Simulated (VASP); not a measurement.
# CdSiP₂: on-the-fly training of a machine-learned force field

CdSiP₂, I-42d (no. 122), 16 atoms in the cell. PBE, machine-learned force field (on-the-fly training); PAW potentials Cd, P, Si (PBE set).

Atoms in the training cell: 16; Temperature the field is meant for (K): 300; Ensemble of the training: NVT, Langevin, temperature ramp.

## Input

INCAR:
```
PREC = Normal ; ENCUT = 360
EDIFF = 1E-6 ; ISMEAR = 0
SIGMA = 0.05 ; ALGO = Normal
LREAL = Auto ; LASPH = True
NELM = 80 ; NELMIN = 4
LWAVE = False ; LCHARG = False
GGA = PE ; KPAR = 2
NCORE = 4 ; IBRION = 0
NSW = 3000 ; POTIM = 2
TEBEG = 150 ; TEEND = 390
ISYM = 0 ; MDALGO = 3
LANGEVIN_GAMMA = 10 10 10 ; ISIF = 2
RANDOM_SEED = 522202 0 0 ; ML_LMLFF = True
ML_MODE = train ; NWRITE = 0
ML_MCONF = 600 ; ML_MB = 1200
```

KPOINTS:
```
k-points
0
Monkhorst-Pack
  2 2 1
```

POSCAR:
```
CdSiP2
1.0
    5.687227483600      0.000000000000      0.000000000000
    0.000000000000      5.687227483600      0.000000000000
    0.000000000000      0.000000000000     10.497115803600
Cd P Si
4 8 4
Direct
   -0.008460341292     -0.013971929199     -0.001419599212
    0.504435678783      0.511985240989      0.500627065956
   -0.005830404943      0.491720601742      0.254279722839
    0.517246889255      0.002877698597      0.742950471232
    0.239890344198      0.720008431069      0.876159646769
    0.731726053539      0.202245308844      0.368351168101
    0.290232738265      0.244851560012      0.120922803644
    0.802709818541      0.749334445769      0.621630895939
    0.254321661067      0.805626637018      0.365608715372
    0.747291508450      0.286524858497      0.874010269708
    0.189524988891      0.250218282748      0.624783450568
    0.699917550103      0.738944421427      0.122735433211
    0.488486528051     -0.014297392711      0.251284842827
   -0.011703593089      0.512346572433      0.754095911692
   -0.021076878302      0.002870947612      0.493702746650
    0.500348752220      0.500460315604     -0.011365577891
```

Commands:
```
cat potpaw_PBE.64/Cd/POTCAR potpaw_PBE.64/P/POTCAR potpaw_PBE.64/Si/POTCAR > POTCAR
# POSCAR: the crystal's sites, moved at random by about 0.06 A along each axis
mpirun -np 8 vasp_std > vasp.out
cp ML_ABN ../ML_AB.train
```

## Result

- MD steps with a DFT calculation: 93
- MD steps: 3000
- Force error on the training data while learning (meV/Å): 11.5
- Energy error on the training data while learning (meV/atom): 0.135
- Last threshold of the force error (eV/Å): 0.0109

Errors on the training data as learning went on:

| MD step | Energy (meV/atom) | Forces (meV/Å) | Stress (kbar) |
|---|---|---|---|
| 1 | 8.702 | 233.6 | 133.06 |
| 3 | 0.074 | 102.7 | 0.08 |
| 5 | 0.020 | 48.6 | 0.07 |
| 7 | 0.037 | 26.8 | 0.07 |
| 9 | 0.036 | 25.7 | 0.09 |
| 11 | 0.065 | 24.9 | 0.12 |
| 13 | 0.158 | 23.5 | 0.13 |
| 24 | 0.284 | 21.9 | 0.12 |
| 112 | 0.109 | 13.2 | 0.13 |
| 609 | 0.090 | 12.0 | 0.12 |
| 1769 | 0.085 | 11.6 | 0.12 |
| 2137 | 0.100 | 11.9 | 0.13 |
| 2411 | 0.109 | 11.8 | 0.14 |
| 2532 | 0.132 | 11.5 | 0.14 |
| 2856 | 0.142 | 11.8 | 0.15 |
| 2981 | 0.142 | 11.6 | 0.16 |

DFT calculations in each fifth of the run: 30, 2, 9, 19, 33.

ML_LOGFILE:
```
ML_LOGFILE 0.2.5

* MEMORY INFORMATION ********************

Estimated memory consumption for ML force field generation (MB):

Persistent allocations for force field  :    285.5
|
|-- CMAT for basis  :     55.7
|-- SINV for basis  :      9.5
|-- FMAT for basis  :    126.8
|-- DESC for basis  :      9.9
|-- DESC product matrix  :      4.9

Persistent allocations for ab initio data     :      1.0
|
|-- Ab initio data  :      0.9
|-- Ab initio data (new)  :      0.0

Temporary allocations for sparsification  :     44.0
|
|-- SVD matrices  :     43.9

Other temporary allocations  :     32.9
|
|-- Descriptors  :      5.2
|-- Regression  :     22.0
|-- Prediction  :      5.7

Total memory consumption  :    377.2

********************

* MACHINE LEARNING SETTINGS ********************

General settings
------------------------------------------------------------
Machine learning operation mode in strings (supertag)  :         train (I) ML_MODE
Machine learning operation mode  :             0     ML_ISTART
Machine learning force field type  :        kernel     ML_TYPE
Controls the verbosity of the output at each MD step when machine learning is used  :             1     ML_OUTPUT_MODE
[... 435 lines left out ...]

Program part                                         system clock (sec)       cpu time (sec)
---------------------------------------------------|--------------------|-------------------
Setup (file I/O, parameters,...)                   |              0.324 |              0.295
Descriptor and design matrix                       |              7.605 |              6.140
Sparsification of configurations                   |              1.049 |              0.914
Regression                                         |              2.054 |              1.635
Prediction                                         |             47.438 |             37.680
---------------------------------------------------|--------------------|-------------------
TOTAL                                              |             58.469 |             46.663

********************
```

Limits: These errors are on the data that the field was fitted to, not on fresh structures.

VASP 6.6.1 took 263 s on 8 cores (AMD EPYC 9R45 (Zen 5)), a shared host.
